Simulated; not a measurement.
Write the native input for the program that does the following.

* Task: density of states
* Functional: PBEsol
* Potentials or basis: all-electron LAPW, scalar-relativistic
* Cutoff: 265 eV (chosen from the basis error)
* Basis error allowed: 0.002 eV/atom
* k mesh: 8 × 8 × 5
* Occupations: fermi-dirac, width 0.05 eV
* Spin: no spin polarisation
* Hubbard terms: Pd d U = 8 eV

The system is Te2Pd (Merenskyite).

```
CELL_PARAMETERS angstrom
4.03650 0.00000 0.00000
-2.01825 3.49571 0.00000
0.00000 0.00000 5.12620
ATOMIC_POSITIONS crystal
Te 0.66667 0.33333 0.75000
Te 0.33333 0.66667 0.25000
Pd 0.00000 0.00000 0.00000
```

One way to write it, as run:

input.yaml

```yaml
crystal:
  lattice:
    - [4.0365, 0.0, 0.0]
    - [-2.01825, 3.4957115424, 0.0]
    - [0.0, 0.0, 5.1262]
  atoms:
    - { symbol: Te, position: [0.6666666667, 0.3333333333, 0.75] }
    - { symbol: Te, position: [0.3333333333, 0.6666666667, 0.25] }
    - { symbol: Pd, position: [0.0, 0.0, 0.0] }
kpoints:
  mp_grid: { grid: [8, 8, 5] }
scf:
  occupations: { method: fermi_dirac, width: 0.05 }
hamiltonian:
  xc: pbesol
  pseudopotentials: { kind: all_electron, lapw: { basis_error: 0.002 } }
  hubbard:
    sites: [{ species: Pd, l: d, u_eff: 8 }]
    double_counting: fll
    projectors: ortho-atomic
output:
  forces: true
  stress: true
  eigenvalues: true
  dos: { projected: false, de: 0.1, e_range: [-20, 6] }
  hubbard: {}
```

Potentials or basis: all-electron LAPW, scalar-relativistic.

Launch:

```console
$ dft run input.yaml --threads 2 --pin off --max-ram 8192MiB --backend cpu --events-out ev --progress --plain --runs-dir out
```

It gave:

```yaml
Pressure: 2.8 GPa
Largest_force: 0.904 eV/Å
Band_gap_on_the_k_mesh: none (metal or under the smearing width)
```

Caveat: U is the effective U less J, on atomic orbitals that reach past the spheres; the cell's inner coordinates are idealised or old, which leaves forces on the atoms; U without spin polarisation on a metal has little footing; the U is typed as a test and isn't derived for this compound.

Wall time 54 s on 2 threads of Intel(R) Xeon(R) Processor @ 2.50GHz (Skylake/Cascade Lake), with other jobs on the host, peak memory 0.55 GiB.
